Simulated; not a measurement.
Sn2Ir: do energies and stresses tell the same story?

All numbers below come from DFT PBEsol, scalar-relativistic, plane waves, PAW.

Cutoff 420 eV; k points 12×12×12 on the computed 3-atom cell (Γ-centred); Gaussian smearing, width 0.10 eV; no spin polarisation.

Relaxed cell: Fm-3m, a = 6.347 Å, b = 6.347 Å, c = 6.347 Å, α = 90.00°, β = 90.00°, γ = 90.00°, 3 atoms in the primitive cell. Whether it is the stable form of this composition wasn't checked.

Energies at zero smearing and pressures from the stress tensor, at volumes with shape and atoms relaxed:
```tsv
V (Å³/atom)	E − E(first) (meV/atom)	P (GPa)
18.755	0.00	22.73
19.394	-75.40	15.31
20.033	-123.65	9.14
20.673	-149.47	4.11
21.312	-157.27	-0.01
21.951	-150.19	-3.45
22.591	-130.63	-6.32
23.443	-88.63	-9.41
```

Task: Check P = −dE/dV between neighbouring volumes, and get the bulk modulus from the pressures alone.

Result: With 1 eV/Å³ = 160.2 GPa:
```tsv
middle V (Å³/atom)	−ΔE/ΔV (GPa)	mean P (GPa)
19.074	18.895	19.018
19.714	12.089	12.226
20.353	6.470	6.629
20.992	1.956	2.052
21.632	-1.773	-1.731
22.271	-4.903	-4.885
23.017	-7.893	-7.866
```

The two differ by 0.16 GPa at most. The mean of two end pressures misses the average over a step by about ΔV² P″/12, up to 0.13 GPa here; with that taken off 0.09 GPa remains. The stress is the derivative of the free energy, not of the energy at zero smearing, and with free energies 0.02 GPa remains. Around V = 21.312 Å³/atom, the two neighbours give B = −V ΔP/ΔV = 21.312 × 7.56 / 1.279 = 126.1 GPa, against B0 = 125.7 GPa from the Birch–Murnaghan fit of the energies.

Spin–orbit coupling is left out, which can shift energies with elements as heavy as these.

Wall time of the runs with 3 atoms in the input, where recorded: PBEsol single point (8 runs), 5.8 to 47 s each on one thread of Arm Neoverse V1; PBEsol cell relaxation, 57 s on one thread of Arm Neoverse N1. Launch command of the longest: `dft run input.yaml --threads 1 --pin off --max-ram 1331MiB --backend cpu --events-out ev --progress --plain --runs-dir out`. The times give a sense of scale, and aren't a controlled comparison. The hosts were shared, so the times are rough. The program was a development build.
